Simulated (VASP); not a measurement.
# MgSe (P6_3mc) in VASP: further runs

The runs below take MgSe through single point, relaxation of cell and atoms, with PBEsol.

All numbers are computed with VASP 6.6.1; they aren't measurements. Logs are shortened: lines on timing, memory, paths and dates and some standing lists are left out, and cuts for length are marked.

## 1. Starting point

The structure is hexagonal, space group P6_3mc (No. 186). Conventional cell: a = 4.220 Å, b = 4.220 Å, c = 6.783 Å, α = 90.00°, β = 90.00°, γ = 120.00°. Around Mg (site symmetry 3m) lie 4 Se at 2.57 to 2.58 Å. Around Se (site symmetry 3m) lie 4 Mg at 2.57 to 2.58 Å.

The cell comes from a database or a generator and needn't be the stable form of this composition.

## 2. Single point, PBEsol

File INCAR:

```
ALGO = Normal
EDIFF = 1E-7
ENCUT = 520
GGA = PS
ISIF = 2
ISMEAR = 0
LASPH = True
LCHARG = False
LREAL = False
LWAVE = False
NBANDS = 16
NELM = 80
PREC = Accurate
SIGMA = 0.02
```

File KPOINTS:

```
k-points
0
Gamma
  6 6 4
```

File POSCAR:

```
MgSe
1.0
    4.2200654990      0.0000000000      0.0000000000
   -2.1100327495      3.6546839278      0.0000000000
    0.0000000000      0.0000000000      6.7830314431
Mg Se
2 2
Direct
    0.6666666667      0.3333333333      0.4976091888
    0.3333333333      0.6666666667      0.9976091888
    0.6666666667      0.3333333333      0.8773908112
    0.3333333333      0.6666666667      0.3773908112
```

Potentials or basis: VASP PAW PBE potentials, release 64 (Mg, Se).

The run is started by

```sh
$ cat potpaw_PBE.64/Mg/POTCAR potpaw_PBE.64/Se/POTCAR > POTCAR
$ mpirun -np 1 vasp_std > vasp.out
```

OUTCAR:

```text
EDIFF = 1E-7
   ENCUT = 520
   GGA = PS
   ISIF = 2
   ISMEAR = 0
   LASPH = True
   LREAL = False
   NELM = 80
   PREC = Accurate

 ion  position               nearest neighbor table
   1  0.667  0.333  0.498-   4 2.57   4 2.57   4 2.57   3 2.58
   2  0.333  0.667  0.998-   3 2.57   3 2.57   3 2.57   4 2.58
   3  0.667  0.333  0.877-   2 2.57   2 2.57   2 2.57   1 2.58
   4  0.333  0.667  0.377-   1 2.57   1 2.57   1 2.57   2 2.58

  LATTYP: Found a hexagonal cell.
 ALAT       =     4.2200654990
 C/A-ratio  =     1.6073284750

  Lattice vectors:

 A1 = (   4.2200654990,   0.0000000000,   0.0000000000)
 A2 = (  -2.1100327495,   3.6546839278,   0.0000000000)
 A3 = (   0.0000000000,   0.0000000000,   6.7830314431)

Analysis of symmetry for initial positions (statically):
=====================================================================
 Subroutine PRICEL returns:
 Original cell was already a primitive cell.

 Routine SETGRP: Setting up the symmetry group for a
 hexagonal supercell.

 Subroutine GETGRP returns: Found 12 space group operations
 (whereof  6 operations were pure point group operations)
 out of a pool of 24 trial point group operations.

The static configuration has the point symmetry C_3v.
 The point group associated with its full space group is C_6v.

Analysis of symmetry for dynamics (positions and initial velocities):
=====================================================================
 Subroutine PRICEL returns:
 Original cell was already a primitive cell.

 Routine SETGRP: Setting up the symmetry group for a
 hexagonal supercell.

 Subroutine GETGRP returns: Found 12 space group operations
 (whereof  6 operations were pure point group operations)
 out of a pool of 24 trial point group operations.

The dynamic configuration has the point symmetry C_3v.
 The point group associated with its full space group is C_6v.

 Subroutine INISYM returns: Found 12 space group operations
 (whereof  6 operations are pure point group operations),
 and found     1 'primitive' translations

----------------------------------------------------------------------------------------

                                     Primitive cell

  volume of cell :     104.6147

  direct lattice vectors                    reciprocal lattice vectors
     4.220065499  0.000000000  0.000000000     0.236963147  0.136810737  0.000000000
    -2.110032750  3.654683928  0.000000000     0.000000000  0.273621473  0.000000000
     0.000000000  0.000000000  6.783031443     0.000000000  0.000000000  0.147426709

  length of vectors
     4.220065499  4.220065499  6.783031443     0.273621473  0.273621473  0.147426709

  position of ions in fractional coordinates (direct lattice)
     0.666666667  0.333333333  0.497609189
     0.333333333  0.666666667  0.997609189
     0.666666667  0.333333333  0.877390811
     0.333333333  0.666666667  0.377390811

  ion indices of the primitive-cell ions
   primitive index   ion index
                 1           1
                 2           2
                 3           3
                 4           4

----------------------------------------------------------------------------------------

 KPOINTS: k-points

Automatic generation of k-mesh.
 Grid dimensions read from file:
 generate k-points for:    6    6    4

 Generating k-lattice:

  Cartesian coordinates                     Fractional coordinates (reciprocal lattice)
     0.039493858  0.022801789  0.000000000     0.166666667  0.000000000  0.000000000
     0.000000000  0.045603579  0.000000000     0.000000000  0.166666667  0.000000000
     0.000000000  0.000000000  0.036856677     0.000000000  0.000000000  0.250000000

  Length of vectors
     0.045603579  0.045603579  0.036856677

  Shift w.r.t. Gamma in fractional coordinates (k-lattice)
     0.000000000  0.000000000  0.000000000

 Subroutine IBZKPT returns following result:
 ===========================================

 Found     21 irreducible k-points:

 Following reciprocal coordinates:
            Coordinates               Weight
  0.000000  0.000000  0.000000      1.000000
  0.166667  0.000000  0.000000      6.000000
  0.333333  0.000000  0.000000      6.000000
  0.500000 -0.000000  0.000000      3.000000
  0.166667  0.166667  0.000000      6.000000
  0.333333  0.166667  0.000000     12.000000
[... 13 lines left out ...]
  0.333333  0.166667  0.500000     12.000000
  0.333333  0.333333  0.500000      2.000000
   k-points           NKPTS =     21   k-points in BZ     NKDIM =     21   number of bands    NBANDS=     16
   number of dos      NEDOS =    301   number of ions     NIONS =      4
   total plane-waves  NPLWV =  51200
   dimension x,y,z NGX =    32 NGY =   32 NGZ =   50
   dimension x,y,z NGXF=    64 NGYF=   64 NGZF=  100
   ions per type =               2   2
   NGX,Y,Z   is equivalent  to a cutoff of  12.61, 12.61, 12.25 a.u.
   NGXF,Y,Z  is equivalent  to a cutoff of  25.21, 25.21, 24.51 a.u.
 SYSTEM =  unknown system
   PREC   = accura    normal or accurate (medium, high low for compatibility)
   ISTART =      0    job   : 0-new  1-cont  2-samecut
   ICHARG =      2    charge: 1-file 2-atom 10-const
   ISPIN  =      1    spin polarized calculation?
   LNONCOLLINEAR =      F non collinear calculations
   LSORBIT =      F    spin-orbit coupling
   LASPH  =      T    aspherical Exc in radial PAW
   ENCUT  =  520.0 eV  38.22 Ry    6.18 a.u.   7.85  7.85 12.61*2*pi/ulx,y,z
   NELM   =     80;   NELMIN=  2; NELMDL= -5     # of ELM steps
   EDIFF  = 0.1E-06   stopping-criterion for ELM
   LREAL  =      F    real-space projection
   EDIFFG = 0.1E-05   stopping-criterion for IOM
   NSW    =      0    number of steps for IOM
   IBRION =     -1    ionic relax: 0-MD 1-quasi-New 2-CG
   NFREE  =      0    steps in history (QN), initial steepest desc. (CG)
   ISIF   =      2    stress and relaxation
   ISYM   =      2    0-nonsym 1-usesym 2-fastsym
   POTIM  = 0.5000    time-step for ionic-motion
   TEBEG  =    0.0;   TEEND  =   0.0 temperature during run
   PSTRESS=    0.0 pullay stress
   NELECT =      16.0000    total number of electrons
   NUPDOWN=      -1.0000    fix difference up-down
   EMIN   =  10.00;   EMAX   =-10.00  energy-range for DOS
   EFERMI =   0.00;   METHOD = LEGACY
   ISMEAR =     0;   SIGMA  =   0.02  broadening in eV -4-tet -1-fermi 0-gaus
   EFERMI_NEDOS =   21; number of points for ismear=-14 and -15
   IALGO  =     38    algorithm
   IMIX   =      4    mixing-type and parameters
     AMIX     =   0.40;   BMIX     =  1.00
     AMIX_MAG =   1.60;   BMIX_MAG =  1.00
  volume/ion in A,a.u.               =      26.15       176.49
  Fermi-wavevector in a.u.,A,eV,Ry     =   0.875489  1.654434 10.428600  0.766480
  Thomas-Fermi vector in A             =   1.995167
   LORBIT       =      0    0 simple, 1 ext, 2 COOP (PROOUT), +10 PAW based schemes
   GGA     = PS    functional components
   LHFCALC =     F    Hartree Fock is set to
   AEXX    =    0.0000 exact exchange contribution
   IVDW    =     0    specifies the selected vdW correction
   LEPSILON=     F    determine dielectric tensor
   LRPA    =     F    only Hartree local field effects (RPA)
 non-spin polarized calculation
 Gauss-broadening in eV      SIGMA  =   0.02
  energy-cutoff  :      520.00
  volume of cell :      104.61
 maximum number of plane-waves:      2838
 NGX is ok and might be reduce to    32
   NGX = 15   NGY = 15   NGZ = 25

 number of electron      15.9999999 magnetization

 Free energy of the ion-electron system (eV)
  ---------------------------------------------------
  ext. energy  EPLUGINS =         0.00000000
  ---------------------------------------------------
  free energy    TOTEN  =       -16.03388480 eV

  energy without entropy =      -16.03388480  energy(sigma->0) =      -16.03388480

 E-fermi :   0.7793     XC(G=0):  -8.3641

 val. band max:        0.6956922796   @ k =   0.0000   0.0000   0.0000
 cond. band min:       3.2174676846   @ k =   0.0000   0.0000   0.0000
 fundamental gap:      2.5217754050
 Fermi energy:         0.7793383594

 k-point     1 :       0.0000    0.0000    0.0000
  band No.  band energies     occupation
      1     -11.0374      2.00000
      2     -10.4393      2.00000
      3      -2.6311      2.00000
      4       0.1477      2.00000
      5       0.1477      2.00000
      6       0.6012      2.00000
[... 8 lines left out ...]
     15       8.4359      0.00000
     16       9.3495      0.00000

 k-point     2 :       0.1667    0.0000    0.0000
  band No.  band energies     occupation
      1     -10.9243      2.00000
      2     -10.3844      2.00000
      3      -2.4269      2.00000
      4      -0.6916      2.00000
      5      -0.3182      2.00000
      6      -0.0757      2.00000
[... 8 lines left out ...]
     15       8.4680      0.00000
     16       8.7840      0.00000

 k-point     3 :       0.3333    0.0000    0.0000
  band No.  band energies     occupation
      1     -10.6585      2.00000
      2     -10.2919      2.00000
      3      -2.0513      2.00000
      4      -1.7232      2.00000
      5      -1.3979      2.00000
      6      -0.4255      2.00000
[... 8 lines left out ...]
     15       8.7065      0.00000
     16      10.0200      0.00000

 k-point     4 :       0.5000   -0.0000    0.0000
  band No.  band energies     occupation
      1     -10.4790      2.00000
      2     -10.2795      2.00000
      3      -2.4212      2.00000
      4      -1.8867      2.00000
      5      -1.2815      2.00000
      6      -0.5730      2.00000
[... 8 lines left out ...]
     15       9.0109      0.00000
     16      10.5927      0.00000
[... 267 lines left out ...]
 k-point    19 :       0.1667    0.1667    0.5000
  band No.  band energies     occupation
      1     -10.5301      2.00000
      2     -10.5301      2.00000
      3      -1.8920      2.00000
      4      -1.8920      2.00000
      5      -0.3690      2.00000
      6      -0.3690      2.00000
[... 8 lines left out ...]
     15       8.8784      0.00000
     16       8.8784      0.00000

 k-point    20 :       0.3333    0.1667    0.5000
  band No.  band energies     occupation
      1     -10.3790      2.00000
      2     -10.3790      2.00000
      3      -2.3272      2.00000
      4      -2.3272      2.00000
      5      -0.7899      2.00000
      6      -0.7899      2.00000
[... 8 lines left out ...]
     15       9.3891      0.00000
     16       9.3891      0.00000

 k-point    21 :       0.3333    0.3333    0.5000
  band No.  band energies     occupation
      1     -10.3272      2.00000
      2     -10.3272      2.00000
      3      -2.2289      2.00000
      4      -2.2289      2.00000
      5      -1.3446      2.00000
      6      -1.3446      2.00000
[... 8 lines left out ...]
     15       9.3505      0.00000
     16       9.3505      0.00000

------------------------ aborting loop because EDIFF is reached ----------------------------------------

  FORCE on cell =-STRESS in cart. coord.  units (eV):
  Direction    XX          YY          ZZ          XY          YZ          ZX
  --------------------------------------------------------------------------------------
  -------------------------------------------------------------------------------------
  Total        0.0089082      0.0089082      0.0054894      0.0000000      0.0000000      0.0000000
  in kB        0.1364295      0.1364295      0.0840696      0.0000000      0.0000000      0.0000000
  external PRESSURE =       0.1189762 kB  Pullay stress =       0.0000000 kB

 VOLUME and BASIS-vectors are now :
 -----------------------------------------------------------------------------
  energy-cutoff  :      520.00
  volume of cell :      104.61
      direct lattice vectors                 reciprocal lattice vectors
     4.220065499  0.000000000  0.000000000     0.236963147  0.136810737  0.000000000
    -2.110032750  3.654683928  0.000000000     0.000000000  0.273621473  0.000000000
     0.000000000  0.000000000  6.783031443     0.000000000  0.000000000  0.147426709

 POSITION                                       TOTAL-FORCE (eV/Angst)
 -----------------------------------------------------------------------------------
      2.11003      1.21823      3.37530        -0.000000      0.000000     -0.000641
     -0.00000      2.43646      6.76681         0.000000     -0.000000     -0.000641
      2.11003      1.21823      5.95137        -0.000000     -0.000000      0.000641
     -0.00000      2.43646      2.55985         0.000000      0.000000      0.000641
 -----------------------------------------------------------------------------------
    total drift:                               -0.000000      0.000000     -0.000341

  FREE ENERGIE OF THE ION-ELECTRON SYSTEM (eV)
  ---------------------------------------------------
  free  energy   TOTEN  =       -16.0338847988 eV

  energy  without entropy=      -16.0338847988  energy(sigma->0) =      -16.03388480
```

Run time: 26 s. Hardware: 1 thread of Intel Xeon Platinum 8259CL at 2.50GHz (Skylake/Cascade Lake), shared host; peak memory 0.23 GiB.

What came out:

- Free energy: -16.0339 eV
- Pressure: 0.0 GPa
- Band gap on the k mesh: 2.52 eV, direct

Levels at points of the mesh, in eV from the valence-band top:
```tsv
k point	band 5	band 6	band 7	band 8	band 9	band 10	band 11	band 12
(0.00, 0.00, 0.00)	-0.55	-0.09	-0.09	0.00	2.52	3.80	6.70	6.70
(0.50, 0.00, 0.00)	-1.98	-1.27	-1.00	-0.46	4.03	4.55	5.06	6.77
(0.00, 0.00, 0.50)	-0.33	-0.33	-0.33	-0.33	4.06	4.06	6.89	6.89
(0.50, 0.00, 0.50)	-0.91	-0.91	-0.87	-0.87	3.92	3.92	5.49	5.49
```

Caveat: the PAW data sets were made with another functional, which shifts forces and pressure a little.

## 3. Relaxation of cell and atoms, PBEsol

This run uses another cell than the first one, of 26.30 Å³/atom, 1.006 times its volume.

File INCAR:

```
SYSTEM = MgSe
  ALGO = Normal
  EDIFF = 1E-6
  EDIFFG = -0.005
  ENCUT = 600
  GGA = PS
  IBRION = 2
  ISIF = 3
  ISMEAR = 0
  LASPH = .TRUE.
  LCHARG = .FALSE.
  LREAL = .FALSE.
  LWAVE = .FALSE.
  NELM = 100
  NSW = 100
  PREC = Accurate
  SIGMA = 0.02
```

File KPOINTS:

```
k-points
0
G
  6 6 4
  0 0 0
```

File POSCAR:

```
MgSe
1.0
    4.2214672133      0.0000000000      0.0000000000
   -2.1107336067      3.6558978480      0.0000000000
    0.0000000000      0.0000000000      6.8167178300
Mg Se
2 2
Direct
    0.6666666700      0.3333333300      0.4983122400
    0.3333333300      0.6666666700      0.9983122400
    0.6666666700      0.3333333300      0.8766877600
    0.3333333300      0.6666666700      0.3766877600
```

Potentials or basis: VASP PAW PBE potentials, release 64 (Mg, Se).

The run is started by

```sh
$ cat potpaw_PBE.64/Mg/POTCAR potpaw_PBE.64/Se/POTCAR > POTCAR
$ mpirun -np 1 vasp_std > vasp.out
```

Run time: 1.7 min. Hardware: 1 thread of Intel Xeon Platinum 8259CL at 2.50GHz (Skylake/Cascade Lake), shared host; peak memory 0.27 GiB.

The run converged. Its results:

* Free energy: -16.0342 eV
* Relaxed volume: 26.15 Å³/atom
* Relaxed cell: a = 4.223 Å, b = 4.223 Å, c = 6.775 Å, α = 90.00°, β = 90.00°, γ = 120.00°
* Space group after relaxing (to 0.05 Å): P6_3mc (No. 186)
* Energy gained by relaxing: 0.2 meV/atom
* Ionic steps: 8
* Pressure after relaxing: 0.0 GPa
* Band gap on the k mesh: 2.51 eV, direct

Forces on the atoms (eV/Å):
```
Mg   0.000  0.000  0.002
Mg   0.000  0.000  0.002
Se   0.000  0.000 -0.002
Se   0.000  0.000 -0.002
```

The path:
```
step  energy change (eV)  largest force (eV/Å)  pressure (GPa)  volume (Å³)
   1              0.0000                0.0123           -0.25       105.20
   2             -0.0005                0.0118            0.03       104.58
   3             -0.0005                0.0118            0.01       104.62
   4             -0.0005                0.0118            0.00       104.60
   5             -0.0005                0.0118            0.01       104.59
   6             -0.0006                0.0103            0.02       104.59
   7             -0.0006                0.0061            0.01       104.60
   8             -0.0007                0.0022            0.00       104.61
```

Final structure:
```xyz
4
Lattice="4.2226 0.0000 0.0000 -2.1113 3.6569 0.0000 0.0000 0.0000 6.7747" Properties=species:S:1:pos:R:3 pbc="T T T"
Mg    2.1113    1.2190    3.3695
Mg    0.0000    2.4379    6.7569
Se    2.1113    1.2190    5.9458
Se    0.0000    2.4379    2.5584
```

Levels at points of the mesh, in eV from the valence-band top:
```tsv
k point	band 4	band 5	band 6	band 7	band 8	band 9	band 10	band 11	band 12
(0.00, 0.00, 0.00)	-0.56	-0.56	-0.11	-0.11	0.00	2.51	3.78	6.68	6.68
(0.50, 0.00, 0.00)	-2.59	-1.98	-1.28	-1.00	-0.47	4.01	4.55	5.06	6.76
(0.00, 0.00, 0.50)	-2.06	-0.34	-0.34	-0.34	-0.34	4.05	4.05	6.89	6.89
(0.50, 0.00, 0.50)	-3.22	-0.92	-0.92	-0.87	-0.87	3.92	3.92	5.49	5.49
```

Caveat: the PAW data sets were made with another functional, which shifts forces and pressure a little. Expect the measured gap to be larger: semilocal functionals such as PBEsol lack the derivative discontinuity.

(Part 1 of 2 ends here.)
